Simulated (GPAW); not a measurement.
Runs of GPAW 26.7.0 on SmS. The structure is cubic, space group Fm-3m (No. 225). The conventional cell has a = 5.880 Å, b = 5.880 Å, c = 5.880 Å, α = 90.00°, β = 90.00°, γ = 90.00°. Around Sm (site symmetry m-3m) lie 6 S at 2.94 Å. S (site symmetry m-3m) is surrounded by 6 Sm at 2.94 Å. 

| task | level | potentials or basis | spin | fixed moment (μB) | k mesh | cutoff (eV) | band path | band points | spin axis theta (degrees) | spin axis phi (degrees) | soc after scf | grid spacing | pressure (GPa) | moment (μB) |
| --- | --- | --- | --- | --- | --- | --- | --- | --- | --- | --- | --- | --- | --- | --- |
| single point | PBE | GPAW PAW data sets (gpaw-data 1.2.1), pw | collinear, ferromagnetic start | 2.5 | 8 × 8 × 8 | 800 | - | - | - | - | - | - | -5.4 | 2.50 |
| single point | PBE | GPAW PAW data sets (gpaw-data 1.2.1), pw | collinear, ferromagnetic start | - | 8 × 8 × 8 | 800 | - | - | - | - | - | - | -1.5 | (a) |
| single point | PBE | GPAW PAW data sets (gpaw-data 1.2.1), pw | collinear, ferromagnetic start | 3.75 | 8 × 8 × 8 | 800 | - | - | - | - | - | - | -6.1 | 3.75 |
| band structure | PBE | GPAW PAW data sets (gpaw-data 1.2.1), pw | collinear, ferromagnetic start, SOC | - | 6 × 6 × 6 | 800 | GXWKGLUWLK,UX | 80 | 90 | 0 | second variation | - | -1.5 | 5.95 |
| single point | PBE | GPAW PAW data sets (gpaw-data 1.2.1), pw | collinear, ferromagnetic start | 5.0 | 8 × 8 × 8 | 800 | - | - | - | - | - | - | (b) | 5.00 |
| single point | PBE | GPAW PAW data sets (gpaw-data 1.2.1), pw | collinear, zero start | 0.0 | 8 × 8 × 8 | 800 | - | - | - | - | - | - | -6.9 | 0.00 |
| single point | PBE | GPAW PAW data sets (gpaw-data 1.2.1), pw | collinear, ferromagnetic start | 1.25 | 8 × 8 × 8 | 800 | - | - | - | - | - | - | -5.0 | 1.25 |
| single point | PBE | GPAW PAW data sets (gpaw-data 1.2.1), pw | collinear, ferromagnetic start | 6.25 | 8 × 8 × 8 | 800 | - | - | - | - | - | - | -1.1 | 6.25 |
| band structure | PBE | GPAW PAW data sets (gpaw-data 1.2.1), fd | collinear, ferromagnetic start | - | 6 × 6 × 6 | - | GXWKGLUWLK,UX | 80 | - | - | - | 0.16 Å | - | 5.95 |

Alike in all rows: cell as given; smearing fermi-dirac 0.05 eV.

Problem. Estimate the missing entries.

Solution. (a) 5.96; (b) -3.7.

Caveats: one-centre terms of the f shell are cut off; the magnetic or orbital state may not be the lowest; the total moment is fixed, so each spin has its own Fermi level (some runs); spin-orbit coupling was added after a scalar SCF, so levels and gaps hold it while energy, forces, pressure and moments don't (some runs).

Wall time of the runs with 2 atoms in the input: PBE single point (7 runs), 63 s to 1.9 min each; PBE band structure (2 runs), 80 s to 3.5 min each. They ran on one thread of various AMD EPYC and Intel Xeon processors. Each time covers all that its run computed. The hosts were shared with other jobs, which can slow a run.
